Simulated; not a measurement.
# YTe: changes ranked by their effect on the pressure

```
CELL_PARAMETERS angstrom
0.00000 3.08034 3.08034
3.08034 0.00000 3.08034
3.08034 3.08034 0.00000
ATOMIC_POSITIONS crystal
Y 0.00000 0.00000 0.00000
Te 0.50000 0.50000 0.50000
```

Atoms are numbered in the order listed.

The cell is the one relaxed in the Materials Project (mp-1708), not relaxed further here; entries there can be hypothetical.

Spin polarisation is left out, and whether a magnetic state lies lower isn't shown here.

Method: DFT, PBEsol, all-electron LAPW, scalar-relativistic.

Sampling and basis: a Γ-centred 9×9×9 k mesh, Fermi–Dirac smearing of 0.08 eV, basis error target 1 meV/atom, no spin polarisation.

Spin–orbit coupling is off unless a change turns it on.

In this reference run the pressure is -2.5 GPa (positive in compression). Each change below is made alone, on the same k mesh, with fractional coordinates held unless an atom is moved; x, y and z are the Cartesian axes.

(1) Order the changes by the shift of the pressure, most negative first.
A. spin-orbit coupling on
B. volume scaled by 0.97
C. functional pbe
D. functional lda
E. no relativity

Answers

(1) D (-1.7 GPa), A (0.0 GPa), E (+0.7 GPa), B (+1.9 GPa), C (+2.7 GPa).

Timing: 6 timed runs behind this (inputs of 2 atoms) took 5.7 to 55 s of wall time each (median 8.1 s), on one thread of Intel Xeon 6975P-C (Granite Rapids), where recorded. Some hosts were shared, and the program was a development build.
